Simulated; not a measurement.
CsGeI₃ (from a published structure) at its r2SCAN geometry, run in a PAW code at 2 levels of theory. Non-magnetic calculation; the starting structure is a published one, and the numbers are computed.

The LDA input:
```yaml
crystal:
  lattice:
    - [4.2290352223, 2.4416346241, 3.6559314406]
    - [-4.2290352223, 2.4416346241, 3.6559314406]
    - [0.0, -4.8832692481, 3.6559314406]
  atoms:
    - { symbol: Cs, position: [0.0106446253, 0.0106446253, 0.0106446253] }
    - { symbol: Ge, position: [0.5462824186, 0.5462824186, 0.5462824186] }
    - { symbol: I, position: [0.5049312496, 0.995240457, 0.5049312496] }
    - { symbol: I, position: [0.5049312496, 0.5049312496, 0.995240457] }
    - { symbol: I, position: [0.995240457, 0.5049312496, 0.5049312496] }
kpoints:
  mp_grid: { grid: [4, 4, 4] }
  band_path:
    path:
      - [0.0, 0.0, 0.0]
      - [0.5, 0.5, 0.5]
      - [0.5359791827, 0.4640208173, 0.5]
      - [0.5, -0.4640208173, 0.4640208173]
      - [0.5, 0.0, 0.0]
      - [0.4820104087, -0.4820104087, 0.0]
      - [0.5179895913, 0.0, 0.4820104087]
      - [0.5, 0.0, 0.5]
    npoints: 1
hamiltonian:
  xc: lda
scf:
  occupations: { method: fixed }
  n_extra_bands: 5
output:
  forces: true
  stress: true
  eigenvalues: true
  write_density: true
  write_potential: true
  elf: true
  volumetric_format: npy
```

Main results, then, where recorded, the levels near the gap in eV from the Fermi energy (columns number the bands from 0), one row a point of the path (Γ, T, H₂, H₀, L, S₀, S₂, F):
```
Crystal: 5 atoms, lattice volume = 226.502 Å³
Symmetry: 6 space group operations
Space group: R3m (ITA 160)
```
```
Basis set: ecut = 420 eV, 4441 PW (Γ)
k-points: 13 of 64 (time reversal used)
SCF converged after 8 iterations
Free energy (F): -31792.084822 eV
Fermi energy:    4.196458 eV
--- Forces (eV/Å), atoms counted from 1 ---
  atom   1  Cs      0.00000      0.00000      0.01283
  atom   2  Ge      0.00000      0.00000    -0.04263
  atom   3  I     -0.01682      0.00971      0.00990
  atom   4  I       0.00000    -0.01942      0.00990
  atom   5  I       0.01682      0.00971      0.00990
--- Stress (GPa, compression-positive) ---
       -1.650452       0.000000       0.000000
        0.000000      -1.650452       0.000000
        0.000000       0.000000      -1.588002
  P = ⅓ Tr σ = -1.6296 GPa (-16.296 kbar)
```
```tsv
band_33	band_34	band_35	band_36	band_37	band_38	band_39
-1.435	-1.346	-1.335	-1.335	2.735	3.354	3.635
-0.910	-0.902	-0.902	0.000	1.062	1.457	1.457
-0.929	-0.923	-0.906	-0.034	1.069	1.485	1.551
-0.929	-0.923	-0.906	-0.034	1.069	1.485	1.551
-1.718	-1.650	-1.445	-1.006	1.902	3.922	4.416
-1.824	-1.784	-0.928	-0.470	1.500	1.873	4.439
-1.824	-1.784	-0.928	-0.470	1.500	1.873	4.439
-1.841	-1.785	-0.924	-0.462	1.491	1.858	4.440
```

The LDA gap is direct at T: 1.06 eV.

PBE+SOC. Against the first input these blocks differ (the band path and keys that only write files left aside):
```yaml
hamiltonian:
  xc: pbe
scf:
  occupations: { method: fermi_dirac, width: 0.02 }
  n_extra_bands: 10
magnetization:
  noncollinear: true
  spin_orbit: true
```

```
Basis set: ecut = 420 eV, 4441 PW (Γ)
k-points: 13 of 64 (time reversal used)
SCF converged after 9 iterations
Free energy (F): -32522.172641 eV
Fermi energy:    5.175674 eV
--- Forces (eV/Å), atoms counted from 1 ---
  atom   1  Cs      0.00000      0.00000      0.00404
  atom   2  Ge      0.00000      0.00000    -0.21091
  atom   3  I     -0.12644      0.07300      0.06900
  atom   4  I       0.00000    -0.14600      0.06900
  atom   5  I       0.12644      0.07300      0.06900
--- Stress (GPa, compression-positive) ---
        0.614323       0.000000       0.000000
        0.000000       0.614323       0.000000
        0.000000       0.000000       0.488787
  P = ⅓ Tr σ = 0.5725 GPa (5.725 kbar)
```
```tsv
band_66	band_67	band_68	band_69	band_70	band_71	band_72	band_73	band_74	band_75	band_76	band_77	band_78	band_79
-2.384	-2.384	-1.944	-1.944	-1.718	-1.718	-1.710	-1.710	2.376	2.376	2.786	2.786	3.151	3.151
-2.138	-2.138	-1.412	-1.412	-1.384	-1.384	-0.486	-0.486	0.486	0.486	0.875	0.875	0.922	0.922
-2.156	-2.139	-1.442	-1.416	-1.398	-1.397	-0.529	-0.522	0.473	0.528	0.908	0.923	0.985	1.009
-2.156	-2.139	-1.442	-1.416	-1.398	-1.397	-0.529	-0.522	0.473	0.528	0.908	0.923	0.985	1.009
-2.381	-2.381	-2.206	-2.206	-1.962	-1.962	-1.541	-1.541	1.330	1.330	3.330	3.330	3.955	3.955
-2.515	-2.445	-2.253	-2.214	-1.639	-1.631	-0.978	-0.959	0.911	0.934	1.288	1.312	3.834	3.835
-2.515	-2.445	-2.253	-2.214	-1.639	-1.631	-0.978	-0.959	0.911	0.934	1.288	1.312	3.834	3.835
-2.479	-2.479	-2.233	-2.233	-1.631	-1.631	-0.959	-0.959	0.912	0.912	1.285	1.285	3.835	3.835
```

PBE+SOC gives an indirect gap of 0.96 eV, from T to H₂; the least direct gap is 0.97 eV at T. Least and direct gap differ so little that the kind isn't settled. With the atoms held, the mean pressure is +0.57 GPa (compression positive).

Totals of different functionals, or with and without spin-orbit coupling, can't be compared.

Only the levels marked +SOC include spin-orbit coupling.

Timing: 5 timed runs behind this (inputs of 5 atoms) took 16 s to 2.4 min of wall time each (median 40 s), on one thread of AMD EPYC 7R13 (Zen 3), plus one NVIDIA H100 GPU for one of the runs. Of these: LDA single point, 16 s on one thread; PBE band structure, 40 s on one thread; PBE relaxation, 1.7 min on one thread; r2SCAN relaxation, 2.4 min on one thread. Launch command of the longest: `dft run input.yaml --threads 1 --pin off --max-ram 29491MiB --backend cpu --events-out ev --progress --plain --runs-dir out`. Each time covers all that its run computed. The hosts were shared, so the times are rough. The program was a development build.
